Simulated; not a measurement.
# NbRu (P4/mmm): further runs

Runs on NbRu. Level: PBEsol. Tasks: band structure, phonons, elastic constants.

Everything below comes from runs of the program. Logs are shortened: lines on timing, memory, paths and dates and some standing lists are left out, and cuts for length are marked.

## Step 1: The crystal as given

The structure is tetragonal, space group P4/mmm (No. 123). The conventional cell has a = 3.000 Å, b = 3.000 Å, c = 3.380 Å, α = 90.00°, β = 90.00°, γ = 90.00°. Ru (site symmetry 4/mmm) has 8 Nb at 2.71 Å and 4 Ru at 3.00 Å as nearest neighbours. Nb (site symmetry 4/mmm) has 8 Ru at 2.71 Å and 4 Nb at 3.00 Å as nearest neighbours.

## Step 2: Band structure, PBEsol, spin-orbit coupling, no magnetisation

Contents of input.yaml:

```yaml
crystal:
  lattice:
    - [3.0, 0.0, 0.0]
    - [0.0, 3.0, 0.0]
    - [0.0, 0.0, 3.38]
  atoms:
    - { symbol: Ru, position: [0.5, 0.5, 0.5] }
    - { symbol: Nb, position: [0.0, 0.0, 0.0] }
hamiltonian:
  xc: pbesol
  pseudopotentials: { kind: paw_fr }
magnetization:
  noncollinear: true
  spin_orbit: true
kpoints:
  mp_grid: { grid: [9, 9, 8] }
  band_path:
    path:
      - [[0.0, 0.0, 0.0], [0.0, 0.5, 0.0], [0.5, 0.5, 0.0], [0.0, 0.0, 0.0], [0.0, 0.0, 0.5], [0.0, 0.5, 0.5], [0.5, 0.5, 0.5], [0.0, 0.0, 0.5]]
      - [[0.0, 0.5, 0.0], [0.0, 0.5, 0.5]]
      - [[0.5, 0.5, 0.0], [0.5, 0.5, 0.5]]
    npoints: 14
scf:
  occupations: { method: fermi_dirac, width: 0.05 }
  n_extra_bands: 6
output:
  forces: true
  stress: true
  eigenvalues: true
  fatbands: false
```

Potentials or basis: built-in PAW.

The run is started by

```
dft run input.yaml --threads 2 --pin off --max-ram 5632MiB --backend cpu --events-out ev --progress --plain --runs-dir out
```

The program printed:

```text
Warning: RAYON_NUM_THREADS=2 ignored (pool sized by the plan → 2); use --threads N
scf.n_extra_bands = 6 over 29 filled bands (N_el = 29.0): the run solves 35 bands
Engine: dft, x86_64-unknown-linux-gnu
Pseudopotentials: kind: paw_fr
Pseudopotential: Ru, paw_fr, valence charge 16, recommended cutoff 420 eV (normal), Ru.paw#standard-fr
Pseudopotential: Nb, paw_fr, valence charge 13, recommended cutoff 420 eV (normal), Nb.paw#standard-fr
Functional definition: PBEsol
  exchange = pbesol_x
  correlation = pbesol_c
non-collinear run that drives no moment, with spin-orbit: no starting moment large enough to seed its density (crystal.atoms[].spin), no starting occupations that ask for one, no magnetisation constraint and no magnetic field, so the semilocal B_xc is pinned to zero
Crystal: 2 atoms, lattice volume = 30.420 Å³
Basis set: ecut = 420 eV, 595 PW (Γ), exchange–correlation on 48×48×48 points (8 copies of the dense FFT grid, shifted against one another)
Bands: 35, of which v1, the nominal top of the filled ones, is band 29 counted from 1 (28 counted from 0)
Symmetry: 16 space group operations + 16 with time reversal
Magnetic group: BNS 123.340 (UNI 1000), of the structure as read, at distance tolerance 3.1e-5 Å
k-points: 75 of 648
Projection manifold: j_resolved (fully-relativistic pseudo-atomic orbitals)
Non-local potential: Ru, projectors of the file, l = 0: 3, l = 1: 4, l = 2: 4, l = 3: 2
Non-local potential: Nb, projectors of the file, l = 0: 3, l = 1: 4, l = 2: 4, l = 3: 2
PAW form: soft (Blöchl's): semilocal exchange-correlation on the pseudo side does not see the compensation charge
PAW frozen core: Ru, regenerated for the run's functional, and the local potential with it (the file was generated under x = pbe(κ = 0.804, μ = 0.2195149727645171), c = pbe(β = 0.06672455060314922))
PAW frozen core: Nb, regenerated for the run's functional, and the local potential with it (the file was generated under x = pbe(κ = 0.804, μ = 0.2195149727645171), c = pbe(β = 0.06672455060314922))
PAW one-centre angular grid: Ru, 590 points (default); XC on 64 Gauss nodes
PAW one-centre angular grid: Nb, 590 points (default); XC on 64 Gauss nodes
Initial density: superposition of atomic densities (chi_scale 0.1, normalization cell, long waves kept (reshape's long-wave potential 0.00 eV rms))
Initial wavefunctions: pseudopotential atomic-orbital guess
Functional: x = pbesol(κ = 0.804, μ = 0.12345679012345678), c = pbesol(β = 0.046)
SCF iter   1: F=—  HF=-10317.034578 eV  |F-HF|=—  |Δ(HF+E_count)|=         —  Δρ=1.79e-1  dr2=1.28e1  dr2_m=0.00e0 (ungated)  ethr=3.10e-3  |M|=0.00e0 ∫|m|=0.00e0 μB  |m|>n=0.0e0 m-floor=0.0e0 τ_xc=0.0e0  β_m=0.30  ⟨swp⟩=6.2  Hψ=11765  notcnv=0
preconditioner: auto → none  [metal: Δε(μ)=0.021 eV  Ē_g=4.771 eV  σ=0.050 eV  W_gap=0.10  n_scr=6 (ndim 8)  ℏωp=24.3 eV  f_vac=0.000  D(μ)=2.35/eV (n_scr^D=28)  sad-step TF]
SCF iter   2: F=—  HF=-10315.283692 eV  |F-HF|=—  |Δ(HF+E_count)|=    1.75e0  Δρ=7.26e-2  dr2=1.43e0  dr2_m=0.00e0 (ungated)  ethr=3.10e-3  |M|=0.00e0 ∫|m|=0.00e0 μB  |m|>n=0.0e0 m-floor=0.0e0 τ_xc=0.0e0  β_m=0.35  ⟨swp⟩=2.5  Hψ=5629  notcnv=0  defer=23
SCF iter   3: F=—  HF=-10314.910467 eV  |F-HF|=—  |Δ(HF+E_count)|=   3.73e-1  Δρ=4.48e-2  dr2=7.34e-1  dr2_m=0.00e0 (ungated)  ethr=3.10e-3  |M|=0.00e0 ∫|m|=0.00e0 μB  |m|>n=0.0e0 m-floor=0.0e0 τ_xc=0.0e0  β_m=0.36  ⟨swp⟩=2.4  Hψ=4550  notcnv=0  defer=23
SCF iter   4: F=—  HF=-10314.813619 eV  |F-HF|=—  |Δ(HF+E_count)|=   9.68e-2  Δρ=1.49e-2  dr2=3.79e-2  dr2_m=0.00e0 (ungated)  ethr=2.53e-3  |M|=0.00e0 ∫|m|=0.00e0 μB  |m|>n=0.0e0 m-floor=0.0e0 τ_xc=0.0e0  β_m=0.58  ⟨swp⟩=2.3  Hψ=4281  notcnv=0  defer=22
SCF iter   5: F=—  HF=-10314.822233 eV  |F-HF|=—  |Δ(HF+E_count)|=   8.61e-3  Δρ=4.02e-3  dr2=3.55e-3  dr2_m=0.00e0 (ungated)  ethr=1.31e-4  |M|=0.00e0 ∫|m|=0.00e0 μB  |m|>n=0.0e0 m-floor=0.0e0 τ_xc=0.0e0  β_m=0.53  ⟨swp⟩=2.1  Hψ=5497  notcnv=0  defer=15
SCF iter   6: F=—  HF=-10314.821782 eV  |F-HF|=—  |Δ(HF+E_count)|=   4.50e-4  Δρ=1.34e-3  dr2=2.74e-4  dr2_m=0.00e0 (ungated)  ethr=1.23e-5  |M|=0.00e0 ∫|m|=0.00e0 μB  |m|>n=0.0e0 m-floor=0.0e0 τ_xc=0.0e0  β_m=0.76  ⟨swp⟩=2.3  Hψ=3374  notcnv=0  defer=15
SCF iter   7: F=—  HF=-10314.821730 eV  |F-HF|=—  |Δ(HF+E_count)|=   5.22e-5  Δρ=1.75e-4  dr2=5.57e-6  dr2_m=0.00e0 (ungated)  ethr=9.46e-7  |M|=0.00e0 ∫|m|=0.00e0 μB  |m|>n=0.0e0 m-floor=0.0e0 τ_xc=0.0e0  β_m=0.74  ⟨swp⟩=2.0  Hψ=3572  notcnv=0  defer=15
SCF iter   8: F=—  HF=-10314.821729 eV  |F-HF|=—  |Δ(HF+E_count)|=   7.68e-7  Δρ=3.09e-5  dr2=1.58e-7  dr2_m=0.00e0 (ungated)  ethr=1.92e-8  |M|=0.00e0 ∫|m|=0.00e0 μB  |m|>n=0.0e0 m-floor=0.0e0 τ_xc=0.0e0  β_m=0.68  ⟨swp⟩=2.3  Hψ=4635  notcnv=0  defer=15
SCF iter   9: F=-10314.821729 eV  HF=-10314.821729 eV  |F-HF|=4.25e-9  |Δ(HF+E_count)|=   5.32e-8  Δρ=5.52e-6  dr2=6.38e-9  dr2_m=0.00e0 (ungated)  ethr=3.45e-10  |M|=0.00e0 ∫|m|=0.00e0 μB  |m|>n=0.0e0 m-floor=0.0e0 τ_xc=0.0e0  ⟨swp⟩=6.1  Hψ=10487  notcnv=0
SCF 1 converged in 9 iterations: F = -10314.821729 eV  dr2 = 6.38e-9
NSCF: frozen V_eff on 129 k-points
SCF converged after 9 iterations
Magnetization: |M| = 0.0000 μB,  M = (+0.0000, +0.0000, +0.0000) μB
Absolute magnetization: 0.0000 μB (∫|m|)
  site 0: m = (+0.0000, +0.0000, +0.0000) μB, |m| = 0.0000 μB  (R = 1.12 Å)
  site 1: m = (+0.0000, +0.0000, +0.0000) μB, |m| = 0.0000 μB  (R = 1.12 Å)
Free energy (F): -10314.821729 eV
Harris-Foulkes:  -10314.821729 eV  (|F-HF|=4.25e-9)
Internal energy: -10314.796893 eV  (E = F + TS)
E sigma→0 (E₀):  -10314.809311 eV
Entropy (-TS):   -0.024836 eV (-12.418 meV/atom)
Fermi energy:    21.558430 eV
--- Per-component energies (eV) ---
  E_band       = -116.759114
  E_kinetic    = 912.535367
  E_local      = -2007.071460  (includes V_loc(G=0)·N_el)
  E_nonlocal   = 465.494175
  E_hartree    = 648.619740
  E_xc         = -365.282508
  E_vxc        = -452.921857  (∫ρ·V_xc dr)
  E_paw        = -6419.635227  (= ΣΔE_a)
  E_vpaw       = -332.037351  (= ΣTr[D̂ρ^β])
  E_aug_tail   = -0.000191  (compensation charges beyond the density's cutoff)
  E_ewald      = -3549.901119
  E_core_change = 0.444330  (= ΣΔE_core)
  E_smearing   = -0.024836  (= −TS)
  E_closure    = 0.000000  (closes the sum)
  Σ components = -10314.821729   (vs F -10314.821729, Δ=0.00e0)
--- Forces (eV/Å), atoms counted from 1 ---
  atom   1  Ru     0.00000000     0.00000000     0.00000000
  atom   2  Nb     0.00000000     0.00000000     0.00000000
  max |Σ_I F_I| component: 7.88e-25 eV/Å
--- Stress (GPa, compression-positive) ---
        5.432679       0.000000       0.000000
        0.000000       5.432679       0.000000
        0.000000       0.000000       3.315258
  P = ⅓ Tr σ = 4.7269 GPa (47.269 kbar)
--- Band table (eV; the first three rows and the last of 75) ---
  k-point 0: bands = ["-51.2108", "-51.2108", "-33.5913", "-33.5913", "-23.5613", "-23.5613", "-20.1910", "-20.1910", "-20.1093", "-20.1093", "-10.9426", "-10.9426", "-8.8541", "-8.8541", "-8.7194", "-8.7194", "14.0299", "14.0299", "15.6019", "15.6019", "15.8741", "15.8741", "19.1227", "19.1227", "19.2326", "19.2326", "20.2133", "20.2133", "21.8171", "21.8171", "23.2887", "23.2887", "25.3876", "25.3876", "25.5543"]
  k-point 1: bands = ["-51.2103", "-51.2103", "-33.5906", "-33.5906", "-23.5614", "-23.5614", "-20.1930", "-20.1930", "-20.1076", "-20.1076", "-10.9559", "-10.9559", "-8.8820", "-8.8820", "-8.7217", "-8.7217", "14.3284", "14.3284", "15.8230", "15.8230", "16.0197", "16.0197", "19.1822", "19.1822", "19.2964", "19.2964", "20.2944", "20.2944", "21.4726", "21.4726", "23.2361", "23.2361", "24.8826", "24.8826", "25.0106"]
  k-point 2: bands = ["-51.2090", "-51.2090", "-33.5891", "-33.5891", "-23.5619", "-23.5619", "-20.1978", "-20.1978", "-20.1036", "-20.1036", "-10.9889", "-10.9889", "-8.9472", "-8.9472", "-8.7275", "-8.7275", "15.1531", "15.1531", "16.3973", "16.3973", "16.4439", "16.4439", "19.3644", "19.3644", "19.4906", "19.4906", "20.4626", "20.4626", "20.6596", "20.6596", "22.9679", "22.9679", "23.6385", "23.6385", "23.8003"]
  k-point 74: bands = ["-51.1783", "-51.1783", "-33.4583", "-33.4583", "-23.6514", "-23.6514", "-20.2835", "-20.2835", "-20.2542", "-20.2542", "-11.3000", "-11.3000", "-9.3101", "-9.3101", "-9.1408", "-9.1408", "17.8339", "17.8339", "17.9808", "17.9808", "18.3753", "18.3753", "18.6680", "18.6680", "18.9020", "18.9020", "19.0180", "19.0180", "21.2399", "21.2399", "22.1871", "22.1871", "24.7035", "24.7035", "25.7581"]
```

bands.tsv:

```text
[... 151 lines left out ...]
```

It took 21 s on 2 threads of AMD EPYC 7R43 (Zen 3), shared host; peak memory 0.56 GiB.

What came out:

```
Free energy            : -10314.8217 eV
Pressure               : 4.7 GPa
Band gap on the k mesh : none (metal or under the smearing width)
```

Stress tensor (GPa, compression positive):
```
5.43 0.00 0.00
0.00 5.43 0.00
0.00 0.00 3.32
```

Levels at the corners of the path, in eV from the Fermi level:
```
point  band 28  band 29  band 30  band 31  band 32  band 33
    Γ    -1.35     0.26     0.26     1.73     1.73     3.83
    X    -1.84    -1.11    -1.11    -0.93    -0.93     0.25
    M     1.30     2.10     2.10     2.13     2.13     2.89
    Γ    -1.35     0.26     0.26     1.73     1.73     3.83
    Z    -1.57    -0.63    -0.63     0.19     0.19     0.55
    R     0.70     0.85     0.85     1.13     1.13     1.30
    A    -2.49    -0.28    -0.28     0.57     0.57     3.23
    Z    -1.57    -0.63    -0.63     0.19     0.19     0.55
    X    -1.84    -1.11    -1.11    -0.93    -0.93     0.25
    R     0.70     0.85     0.85     1.13     1.13     1.30
    M     1.30     2.10     2.10     2.13     2.13     2.89
    A    -2.49    -0.28    -0.28     0.57     0.57     3.23
```

Caveat: the PAW data sets come from PBE, with cores solved anew for the run's functional, which leaves a small shift of forces and pressure.

(Continued in part 2 of 2.)
